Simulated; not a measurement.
From barrier to diffusion: Mo in Ta

The calculation used DFT PBE, scalar-relativistic, plane waves, PAW. Run with 420 eV cutoff, 4×4×4 k-mesh, shifted by half a step, Gaussian smearing of 0.10 eV, no spin polarisation.

Host crystal, relaxed:

```
Ta
1.0
    -1.65953    1.65953    1.65953
     1.65953   -1.65953    1.65953
     1.65953    1.65953   -1.65953
Ta
1
Direct
  0.00000 0.00000 0.00000
```

In a supercell of 16 host sites, Mo trades places with a neighbouring Ta vacancy, moving 3.06 Å. Climbing-image nudged elastic band at fixed cell; the order of the saddle wasn't checked, and the small cell leaves errors of about a tenth of an eV.

Spin-orbit coupling is left out, which matters for the bands and energies of heavy elements.

| image | path (Å) | E − E(0) (eV) |
| --- | --- | --- |
| 0 | 0.00 | 0.000 |
| 1 | 0.51 | 0.416 |
| 2 | 1.02 | 0.887 |
| 3 | 1.53 | 1.113 |
| 4 | 2.04 | 0.887 |
| 5 | 2.56 | 0.416 |
| 6 | 3.07 | 0.000 |

Problem. What are the barriers forward and back, and what attempt frequency does the shape suggest?

Solution. Forward 1.11 eV, back 1.11 eV, the ends being level. For a sinusoidal profile E_b sin²(πx/l), with the Mo atom alone moving, ν = (1/l)√(E_b/2m) = 2.4×10¹² s⁻¹, within an order of magnitude of the customary 10¹³ s⁻¹; a true prefactor needs the vibrations at the minimum and at the saddle.

Problem. With ν = 10¹³ s⁻¹, how often does the exchange happen at 300, 600 and 1000 K once atom and vacancy are neighbours, taking the host as solid throughout? Does that give the diffusivity?

Solution. k = ν exp(−E_b/k_BT):
```tsv
T (K)	k (1/s)	wait (s)
300	2.0×10⁻⁶	5.0×10⁵
600	4465	2.2×10⁻⁴
1000	2.5×10⁷	4.1×10⁻⁸
```

No. The atom can jump only when a vacancy is beside it, so where vacancies are thermal the activation energy of diffusion adds the vacancy's formation energy less any binding to Mo; where doping, quenching or off-stoichiometry fixes their number, it doesn't. And repeated exchanges only swap the two back and forth: Mo gets on when the vacancy moves round it by other jumps, which the correlation factor counts. An error of 0.1 eV in the barrier changes k by a factor of 48 at 300 K and 3.2 at 1000 K.

Cost: 1 run of about 53 core-minutes, on Arm Neoverse V2 (shared hosts).